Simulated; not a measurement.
# AlClO: reading a single point

```
CELL_PARAMETERS angstrom
3.64003 0.00000 0.00000
0.00000 3.62997 0.00000
0.00000 0.00000 7.71244
ATOMIC_POSITIONS crystal
Al 0.00000 0.50000 0.07000
Al 0.50000 0.00000 0.93000
O 0.00000 0.00000 0.94000
O 0.50000 0.50000 0.06000
Cl 0.00000 0.00000 0.30000
Cl 0.50000 0.50000 0.70000
```

Level: PBE, no spin polarisation; 420 eV; 7×7×4 Γ-centred mesh; fermi-dirac occupations (width 0.1 eV); the program, fixed geometry.

What is the character of the valence top and the conduction bottom?

Within 0.7 eV of the edges, the states project mainly on Cl p (87 %) below the gap and on Al s (49 %), O s (17 %) and Cl p (17 %) above it.

Which element gives electrons and which takes them?

Bader charges in e: Al +2.50, Cl -0.77, O -1.73. In the mean Al gives up most and O takes most.

Is there a gap, and of what kind?

The gap is 3.35 eV, indirect (the least direct gap found is 3.52 eV). A semilocal functional usually gives too small a gap.

Which atom feels the largest force, and which way?

The largest is on Al1 (and as large on other atoms): 2.76 eV/Å, components (0.00, 0.00, 2.76). It makes 92° with the line to a nearest neighbour, O4 at 1.82 Å.

Origin: a database entry at a rescaled volume. Caveats: forces this large suggest misplaced atoms in the database entry; atoms or cell far from equilibrium.

The run behind this (6 atoms in its input) took 66 s of wall time on one thread (processor not recorded). The program was a development build.
